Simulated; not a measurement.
# Rh: equation of state with r2SCAN

**The experiment to reproduce.**

“Thermal equation of state of rhodium characterized by XRD in a resistively heated diamond anvil cell”, 2024, pmc:11535440 quotes, for a bulk crystal of Rh: bulk modulus 264 ± 1 GPa.

The system is Rh.

```
Rh
1.0
     0.00000    1.89785    1.89785
     1.89785    0.00000    1.89785
     1.89785    1.89785    0.00000
Rh
1
Direct
  0.00000 0.00000 0.00000
```

| Property | Result |
| --- | --- |
| Program | unnamed code |
| Task | equation of state |
| Functional | r2SCAN |
| Potentials or basis | all-electron LAPW, scalar-relativistic |
| Basis error allowed | 0.001 eV/atom |
| k mesh | 12 × 12 × 12 |
| Occupations | fermi-dirac, width 0.05 eV |
| Spin | no spin polarisation |

| Quantity | Value |
| --- | --- |
| Equilibrium volume | 13.71 Å³/atom |
| Bulk modulus | 282 GPa |
| Pressure derivative of the bulk modulus | 5.2 |

Energy against volume, from the lowest point:
```
volume (Å³/atom)  energy (meV/atom)
          12.851              54.54
          13.125              24.32
          13.398               6.62
          13.671               0.00
          13.945               3.17
          14.218              15.00
          14.492              34.47
```

All runs of the series together: 83 s on 1 thread of Arm Neoverse N1, with other jobs on the host.

Measured bulk modulus of Rh: 264 GPa (quoted in “Thermal equation of state of rhodium characterized by XRD in a resistively heated diamond anvil cell”, 2024, pmc:11535440). This calculation gives 282 GPa (+6.8 %). The fit is for a static lattice scaled at fixed shape and fixed fractional positions.
